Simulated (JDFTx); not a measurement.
Runs of JDFTx 1.7.0 (patched build) on SnS. The structure is cubic, space group Fm-3m (No. 225). The conventional cell has a = 5.800 Å, b = 5.800 Å, c = 5.800 Å, α = 90.00°, β = 90.00°, γ = 90.00°. Around Sn (site symmetry m-3m) lie 6 S at 2.90 Å. S (site symmetry m-3m) has 6 Sn at 2.90 Å as nearest neighbours. Measurements of this composition are mostly on another form, of space group No. 62.

```csv
task,level,potentials or basis,cell,smearing,SCF threshold on the energy,further solve for the empty bands,DOS broadening,gap on the mesh (eV),pressure (GPa)
single point,PBEsol,PseudoDojo-SR-PBEsol-0.4.1-standard with smoothed tails,as given,gaussian 0.1 eV,1e-09 Ha,yes,-,0.66,-1.8
density of states,PBEsol,PseudoDojo-SR-PBEsol-0.4.1-standard with smoothed tails,volume scaled by 0.96,gaussian 0.05 eV,1e-08 Ha,yes,0.002 Ha,0.71,0.7
single point,LDA,PseudoDojo-SR-LDA-0.4.1-standard with smoothed tails,as given,fermi-dirac 0.02 eV,1e-09 Ha,yes,-,0.66,(a)
single point,PBEsol,PseudoDojo-SR-PBEsol-0.4.1-standard with smoothed tails,as given,fermi-dirac 0.05 eV,1e-09 Ha,yes,-,0.66,-1.8
```

Alike in all rows: no spin polarisation; k mesh 8 × 8 × 8; cutoff (eV) 980.

Question: Fill in the values left out.

Answer: (a) -3.4.

Caveats: the empty levels aren't tightly converged; spin-orbit coupling is left out, which moves the levels of the heavy elements.

A k mesh can miss the band edges, and the runs leave out spin-orbit coupling on Sn.

Run times: 4 timed runs behind this (inputs of 2 atoms) took 49 s to 2.3 min of wall time each, on one thread of AMD EPYC 9R45 (Zen 5) or Arm Neoverse V1. Among them: PBEsol single point (2 runs), 49 s to 2.3 min each; LDA single point, 2.2 min. Launch command: `jdftx -c 1 -i SnS.in -o SnS.out`. This isn't a like-for-like benchmark. The hosts were shared with other jobs.
